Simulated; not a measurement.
input.yaml

```yaml
crystal:
  lattice:
    - [0.0, 4.2493889522, 4.2493889522]
    - [4.2493889522, 0.0, 4.2493889522]
    - [4.2493889522, 4.2493889522, 0.0]
  atoms:
    - { symbol: Sr, position: [0.0, 0.0, 0.0] }
    - { symbol: Sr, position: [0.25, 0.25, 0.25] }
    - { symbol: Al, position: [0.625, 0.625, 0.625] }
    - { symbol: Al, position: [0.125, 0.625, 0.625] }
    - { symbol: Al, position: [0.625, 0.125, 0.625] }
    - { symbol: Al, position: [0.625, 0.625, 0.125] }
basis:
  ecutwfc: 420
kpoints:
  mp_grid: { grid: [8, 8, 8] }
hamiltonian:
  xc: pbesol
scf:
  occupations: { method: gaussian, width: 0.1 }
output:
  forces: true
  stress: true
  eigenvalues: true
```

Launched with
```bash
dft run input.yaml --threads 1 --pin off --max-ram 1331MiB --backend cpu --events-out ev --progress --plain --runs-dir out
```

Method: DFT PBEsol, scalar-relativistic, plane waves, PAW.

From the run's log, abridged:

```
Pseudopotentials: kind: paw
Pseudopotential: Sr, paw, valence charge 10, recommended cutoff 420 eV (normal)
Pseudopotential: Al, paw, valence charge 3, recommended cutoff 420 eV (normal)
Functional definition: PBEsol
Crystal: 6 atoms, lattice volume = 153.465 Å³
Basis set: ecut = 420 eV, 2975 PW (Γ), exchange–correlation on 90×90×90 points (8 copies of the dense FFT grid, shifted against one another)
Bands: 22, of which v1, the nominal top of the filled ones, is band 16 counted from 1 (15 counted from 0)
Symmetry: 48 space group operations
Space group: Fd-3m (ITA 227), of the structure as read, at distance tolerance 5.4e-5 Å
k-points: 29 of 512
Initial density: superposition of atomic densities (neutral atoms: chi_scale 0, normalization atom), corrected by the library's trained network
Initial wavefunctions: pseudopotential atomic-orbital guess
Functional: x = pbesol(κ = 0.804, μ = 0.12345679), c = pbesol(β = 0.046)
SCF iter   1: F=—  HF=-9084.044665 eV  |F-HF|=—  |Δ(HF+E_count)|=         —  Δρ=1.65e-3  dr2=3.78e-3  ethr=1.77e-3  ⟨swp⟩=10.8  Hψ=4661  notcnv=0
SCF iter   2: F=—  HF=-9084.043709 eV  |F-HF|=—  |Δ(HF+E_count)|=   9.55e-4  Δρ=9.16e-4  dr2=1.73e-3  ethr=1.18e-5  ⟨swp⟩=2.2  Hψ=1237  notcnv=0  defer=1
SCF iter   3: F=—  HF=-9084.043716 eV  |F-HF|=—  |Δ(HF+E_count)|=   6.45e-6  Δρ=1.96e-4  dr2=4.24e-5  ethr=5.42e-6  ⟨swp⟩=2.1  Hψ=793  notcnv=0  defer=1
SCF iter   4: F=—  HF=-9084.043756 eV  |F-HF|=—  |Δ(HF+E_count)|=   4.09e-5  Δρ=7.76e-5  dr2=6.66e-6  ethr=1.33e-7  ⟨swp⟩=2.3  Hψ=898  notcnv=0  defer=1
SCF iter   5: F=-9084.043756 eV  HF=-9084.043756 eV  |F-HF|=1.07e-8  |Δ(HF+E_count)|=   9.69e-7  Δρ=7.72e-6  dr2=6.08e-8  ethr=2.08e-8  ⟨swp⟩=2.0  Hψ=824  notcnv=0  defer=1
SCF iter   6: F=-9084.043756 eV  HF=-9084.043756 eV  |F-HF|=3.33e-9  |Δ(HF+E_count)|=   3.55e-8  Δρ=2.65e-6  dr2=6.82e-9  ethr=1.90e-10  ⟨swp⟩=7.2  Hψ=3530  notcnv=0
SCF 1 converged in 6 iterations: F = -9084.043756 eV  dr2 = 6.82e-9
SCF converged after 6 iterations
Free energy (F): -9084.043756 eV
Harris-Foulkes:  -9084.043756 eV  (|F-HF|=3.33e-9)
Internal energy: -9084.034484 eV  (E = F + TS)
E sigma→0 (E₀):  -9084.039120 eV
Entropy (-TS):   -0.009272 eV (-1.545 meV/atom)
Fermi energy:    6.677905 eV
--- Per-component energies (eV) ---
  E_band       = -183.290715
  E_kinetic    = 571.616107
  E_local      = -1439.287361  (includes V_loc(G=0)·N_el)
  E_nonlocal   = 447.621172
  E_hartree    = 383.262819
  E_xc         = -495.555673
  E_vxc        = -432.786309  (∫ρ·V_xc dr)
  E_paw        = -7107.132797  (= ΣΔE_a)
  E_vpaw       = -96.980012  (= ΣTr[D̂ρ^β])
  E_aug_tail   = -0.000011  (compensation charges beyond the density's cutoff)
  E_ewald      = -1444.903992
  E_core_change = 0.345251  (= ΣΔE_core)
  E_smearing   = -0.009272  (= −TS)
--- Forces (eV/Å), atoms counted from 1 ---
  atom   1  Sr     0.00000000     0.00000000     0.00000000
  atom   2  Sr     0.00000000     0.00000000     0.00000000
  atom   3  Al     0.00000000     0.00000000     0.00000000
  atom   4  Al     0.00000000     0.00000000     0.00000000
  atom   5  Al     0.00000000     0.00000000     0.00000000
  atom   6  Al     0.00000000     0.00000000     0.00000000
--- Stress (GPa, compression-positive) ---
       -4.473573       0.000000       0.000000
        0.000000      -4.473573       0.000000
        0.000000       0.000000      -4.473573
  P = ⅓ Tr σ = -4.4736 GPa (-44.736 kbar)
--- Band table (eV; the first three rows and the last of 29) ---
  k-point 0: bands = ["-28.6065", "-28.5395", "-10.7801", "-10.7801", "-10.7801", "-10.5588", "-10.5588", "-10.5588", "-1.2574", "3.6814", "4.1509", "4.1509", "4.1509", "5.0083", "5.0083", "5.0083", "5.5433", "5.5433", "7.6983", "9.6782", "9.6782", "9.6782"]
  k-point 1: bands = ["-28.6046", "-28.5414", "-10.7852", "-10.7852", "-10.7821", "-10.5594", "-10.5537", "-10.5537", "-1.1599", "2.9799", "3.9618", "3.9618", "4.3723", "5.1424", "5.1424", "5.4063", "5.7719", "5.7719", "8.0982", "9.3071", "9.6836", "9.6836"]
  k-point 2: bands = ["-28.5995", "-28.5466", "-10.7966", "-10.7966", "-10.7881", "-10.5598", "-10.5425", "-10.5425", "-0.8822", "2.0924", "3.6737", "3.6737", "4.2104", "5.3359", "5.3359", "6.3403", "6.3403", "6.4484", "8.5350", "8.9982", "9.7034", "9.7034"]
  k-point 28: bands = ["-28.5730", "-28.5730", "-10.8470", "-10.8470", "-10.6749", "-10.6749", "-10.4986", "-10.4986", "0.4614", "0.4614", "2.7549", "2.7549", "5.6588", "5.6588", "5.8666", "5.8666", "7.8327", "7.8327", "8.9704", "8.9704", "9.2182", "9.2182"]
```

Self-consistency was reached.

The PBEsol single point behind this (6 atoms in its input) took 6.2 s on one thread (processor not recorded). The program was a development build.
